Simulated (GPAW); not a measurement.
Runs of GPAW 26.7.0 on MoSe2. The structure is hexagonal, space group P6_3/mmc (No. 194). Conventional cell: a = 3.288 Å, b = 3.288 Å, c = 12.900 Å, α = 90.00°, β = 90.00°, γ = 120.00°. Mo (site symmetry -6m2) has 6 Se at 2.49 Å as nearest neighbours. Around Se (site symmetry 3m) lie 3 Mo at 2.49 Å. 

| task | level | potentials or basis | spin | cell | band path | band points | spin axis theta (degrees) | spin axis phi (degrees) | eigensolver | gap on the mesh (eV) | pressure (GPa) | largest force (eV/Å) |
| --- | --- | --- | --- | --- | --- | --- | --- | --- | --- | --- | --- | --- |
| band structure | SOGGA | PAW data sets generated in the run's folder for this functional, pw | SOC, no magnetisation | as given | GMKGALHA,LM,KH | 60 | 90 | 0 | - | (d) | 2.9 | 0.79 |
| band structure | RPBE | the program's PAW data sets (release 1.2.1) made for this functional, pw | SOC, no magnetisation | as given | GMKGALHA,LM,KH | 80 | 90 | 45 | - | (b) | 10.6 | 1.21 |
| band structure | OLYP | PAW data sets generated in the run's folder for this functional, pw | SOC, no magnetisation | as given | GMKGALHA,LM,KH | 100 | 54.7 | 45 | davidson | 0.89 | 7.1 | 0.62 |
| relaxation of cell and atoms | LDA | the program's PAW data sets (release 1.2.1) made for this functional, pw | off | relaxed | - | - | - | - | - | 0.81 | -0.1 | 0.02 |
| band structure | TASK | GPAW PAW data sets (gpaw-data 1.2.1), pw | SOC, no magnetisation | as given | GMKGALHA,LM,KH | 60 | 54.7 | 45 | - | (a) | 12.4 | (c) |

Alike in all rows: k mesh 6 × 6 × 2; cutoff (eV) 600; smearing fermi-dirac 0.05 eV.

Problem. Estimate the missing entries.

Solution. (a) 0.99; (b) 0.86; (c) 0.78; (d) 0.83.

Caveats: spin-orbit coupling was added after a scalar SCF, so levels and gaps hold it while energy, forces, pressure and moments don't (some runs); this program's spin-orbit splittings come out too wide for heavy elements (some runs); the cell's inner coordinates are idealised or old, which leaves forces on the atoms (some runs); this functional lacks dispersion, which binds the layers, so the pressure and a relaxed spacing across them are unreliable (some runs); the real-space grid changes only in steps as the cell moves (some runs); the PAW data sets were made with another functional, which shifts forces and pressure a little (some runs).

A k mesh can miss the band edges, and rows without SOC leave out spin-orbit coupling on Mo, Se.

Wall times with 6 atoms in the input: SOGGA band structure, 2 min; OLYP band structure, 2.6 min; RPBE band structure, 3.7 min; TASK band structure, 4.7 min; LDA cell relaxation, 10 min. They ran on one thread of Intel Xeon 6975P-C (Granite Rapids) or Intel Xeon Platinum 8488C (Sapphire Rapids). Each time covers all that its run computed. The hosts were shared with other jobs.
